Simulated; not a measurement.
FePt3 (Pm-3m): energy against the cell's spin moment

The source of the geometry is a structure as deposited in COD; atoms and cell stay fixed.

Common settings: LDA, 8×8×8 k mesh, Fermi–Dirac smearing of 0.05 eV. PAW means the program on its default frozen-core files; LAPW is all-electron LAPW. Site moments are integrated in spheres about the atoms, whose radii differ between the methods.

Input of the first run:

```yaml
crystal:
  lattice:
    - [3.864, 0.0, 0.0]
    - [0.0, 3.864, 0.0]
    - [0.0, 0.0, 3.864]
  atoms:
    - { symbol: Fe, position: [0.0, 0.0, 0.0], spin: 3.0 }
    - { symbol: Pt, position: [0.0, 0.5, 0.5] }
    - { symbol: Pt, position: [0.5, 0.0, 0.5] }
    - { symbol: Pt, position: [0.5, 0.5, 0.0] }
magnetization:
  spin_polarized: true
kpoints:
  mp_grid: { grid: [8, 8, 8] }
scf:
  occupations: { method: fermi_dirac, width: 0.05 }
  lower_state_search: "off"
hamiltonian:
  xc: lda
  pseudopotentials: { kind: paw }
output:
  forces: true
  stress: true
  eigenvalues: true
  populations: true
  dos: { projected: true, de: 0.1, e_range: [-8, 5] }
  write_density: true
  write_potential: true
  elf: true
  volumetric_format: npy
```

Command: `dft run input.yaml --threads 2 --pin off --max-ram 6144MiB --backend cpu --events-out ev --progress --plain --runs-dir out`

The input for «total moment held at 4.44 μB» by PAW differs from it in these lines, output keys apart:

```diff
-    - { symbol: Fe, position: [0.0, 0.0, 0.0], spin: 3.0 }
-    - { symbol: Pt, position: [0.0, 0.5, 0.5] }
-    - { symbol: Pt, position: [0.5, 0.0, 0.5] }
-    - { symbol: Pt, position: [0.5, 0.5, 0.0] }
+    - { symbol: Fe, position: [0.0, 0.0, 0.0], spin: 3.42 }
+    - { symbol: Pt, position: [0.0, 0.5, 0.5], spin: 0.34 }
+    - { symbol: Pt, position: [0.5, 0.0, 0.5], spin: 0.34 }
+    - { symbol: Pt, position: [0.5, 0.5, 0.0], spin: 0.34 }
+  initial_magnetization: 4.44
+  spin_locking: { lock_magnetization: hard }
```

The input for «total moment held at 3.63 μB» by LAPW differs from it in these lines, output keys apart:

```diff
-    - { symbol: Fe, position: [0.0, 0.0, 0.0], spin: 3.0 }
-    - { symbol: Pt, position: [0.0, 0.5, 0.5] }
-    - { symbol: Pt, position: [0.5, 0.0, 0.5] }
-    - { symbol: Pt, position: [0.5, 0.5, 0.0] }
+    - { symbol: Fe, position: [0.0, 0.0, 0.0], spin: 2.796 }
+    - { symbol: Pt, position: [0.0, 0.5, 0.5], spin: 0.278 }
+    - { symbol: Pt, position: [0.5, 0.0, 0.5], spin: 0.278 }
+    - { symbol: Pt, position: [0.5, 0.5, 0.0], spin: 0.278 }
+  initial_magnetization: 3.63
+  spin_locking: { lock_magnetization: hard }
-  pseudopotentials: { kind: paw }
+  pseudopotentials: { kind: all_electron, lapw: { basis_error: 0.001 } }
```

The total moment M of the cell is held by giving each spin its own Fermi level. Half their difference over μB is the field that would hold M, so μB·B = dF/dM. Energies count from each method's free run. The held moment starts on the atoms that carry the free run's moments.

Q: Does the cell keep a net moment when the moments are free, and how does its energy change with a held moment?

A: The free run ends with M = 4.04 μB per cell. 
```tsv
M (μB/cell)	ΔF PAW (meV/cell)	ΔF LAPW (meV/cell)	B, PAW (T)	largest site moment, PAW (μB)	pressure, PAW (GPa)
0.00	+812.5	+810.5	–	0.00	-16.0
1.33	+616.3	–	-4689	1.84	-12.6
2.70	+177.5	–	-4891	2.83	-9.1
3.63	+16.1	+16.2	-1330	3.04	-8.2
4.44	+17.1	+17.0	+1457	3.19	-6.8
5.05	+107.4	–	+3896	3.31	-5.4
6.05	+653.0	–	+16675	3.53	-2.4
```

Against an unpolarised PAW run, spin polarisation gains 203.1 meV per atom; the pressure goes from -16.0 to -7.6 GPa, the usual magnetovolume effect: the magnetic state wants the larger volume.

Separate runs put a uniform field on the spins (g = 2):

```
field (T)  M PAW (μB/cell)  M LAPW (μB/cell)
      300            4.120             4.120
      600            4.202             4.203
```

The rows needn't lie on one branch: at M = 0 the run is unmagnetised, so slopes across such rows needn't follow B.

The PAW files were made with PBE; the program remakes their cores once for the run's functional and then keeps them frozen. The runs typed with the search for lower states off end where their start leads. Spin–orbit coupling is left out although heavy atoms are present. The magnetic state is the one that this cell and start allow. It needn't be the compound's measured order, which may need a larger cell or be absent.

Run times: 17 timed runs behind this (inputs of 4 atoms) took 2.7 s to 2.6 min of wall time each (median 11 s), on 2 threads of Arm Neoverse V2. The hosts were shared, so the times are rough. The program was a development build.
